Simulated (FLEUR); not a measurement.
FeSi2 (Linzhiite):

```xyz
3
Lattice="2.6840 0.0000 0.0000 0.0000 2.6840 0.0000 0.0000 0.0000 5.1280" Properties=species:S:1:pos:R:3 pbc="T T T"
Fe    0.0000    0.0000    0.0000
Si    1.3420    1.3420    3.7434
Si    1.3420    1.3420    1.3846
```

Base run:

| Item | Value |
| --- | --- |
| Program | FLEUR MaX-R8.1 (later development tree) |
| Functional | LDA |
| Potentials or basis | all-electron |
| Basis | FLAPW |
| Kmax | 5.13 1/bohr |
| k mesh | 8 × 8 × 4 |
| Occupations | fermi-dirac, width 0.05 eV |
| Spin | collinear spin, ferromagnetic start |
| Starting moments | [3.0, 0.0, 0.0] μB |
| Hubbard terms | Fe d U = 2 eV |

Its results: band gap on the k mesh none (metal or under the smearing width); net moment 0.14 μB per cell; site moments Fe +0.16; Si -0.01 μB.

After a change of settings the same cell gave: band gap on the k mesh none (metal or under the smearing width); net moment 1.82 μB per cell; site moments Fe +2.05; Si -0.06 μB. Which change was it?
A. functional from LDA to PBEsol; hubbard terms from Fe d U = 2 eV to Fe d U = 4 eV
B. hubbard terms from Fe d U = 2 eV to Fe d U = 1 eV
C. hubbard terms from Fe d U = 2 eV to Fe d U = 6 eV
D. functional from LDA to PBEsol

C.

Caveats: the U is typed as a test and isn't derived for this compound.

Wall times with 3 atoms in the input: PBEsol+U single point (4 runs), 5.4 to 14 min each; LDA+U single point (6 runs), 5.8 to 11 min each. They ran on one thread of Arm Neoverse V2. Launch command: `inpgen -f crystal.txt -profile fastHighL; fleur_MPI`. Each time covers all that its run computed. The hosts were shared with other jobs, which can slow a run.
